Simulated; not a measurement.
**EuCd: the effect of starting spin order**

Crystal: EuCd.

```
Eu Cd
1.0
     3.91685    0.00000    0.00000
     0.00000    3.91685    0.00000
     0.00000    0.00000    3.91685
Eu Cd
1 1
Direct
  0.50000 0.50000 0.50000
  0.00000 0.00000 0.00000
```

The cell comes from a database or a generator and needn't be the stable form of this composition.

Alike in all runs:

| Quantity | Value |
| --- | --- |
| Program | unnamed code |
| Task | single point |
| Functional | PBE |
| Potentials or basis | built-in PAW |
| Cutoff | 420 eV (not typed: the program's choice for these potentials) |
| k mesh | 7 × 7 × 7 |
| Occupations | fermi-dirac, width 0.05 eV |

```tsv
starting spin order	spin	starting moments	energy over the lowest run (meV/atom)	pressure (GPa)	final net moment (μB)	final largest site moment (μB)
spin off	no spin polarisation	-	?	?	?	?
fm	collinear spin, ferromagnetic start	[7.0, 0.0] μB	0.0	0.6	7.07	6.83
random	collinear spin, random start	[-1.18, 0.0] μB	0.0	0.6	-7.07	6.83
```

Task: What does the run with starting spin order spin off give?

Result: Energy over the lowest run 3581.3 meV/atom; pressure -2.6 GPa; final net moment 0.00 μB; final largest site moment 0.00 μB.

Run times: 3 timed runs behind this (PBE single point; inputs of 2 atoms) took 0.9 to 2 s of wall time each, on 2 threads of Intel Xeon 6975P-C (Granite Rapids). Launch command: `dft run input.yaml --threads 2 --pin off --max-ram 5632MiB --backend cpu --events-out ev --progress --plain --runs-dir out`. The hosts were shared, so the times are rough. The program was a development build.
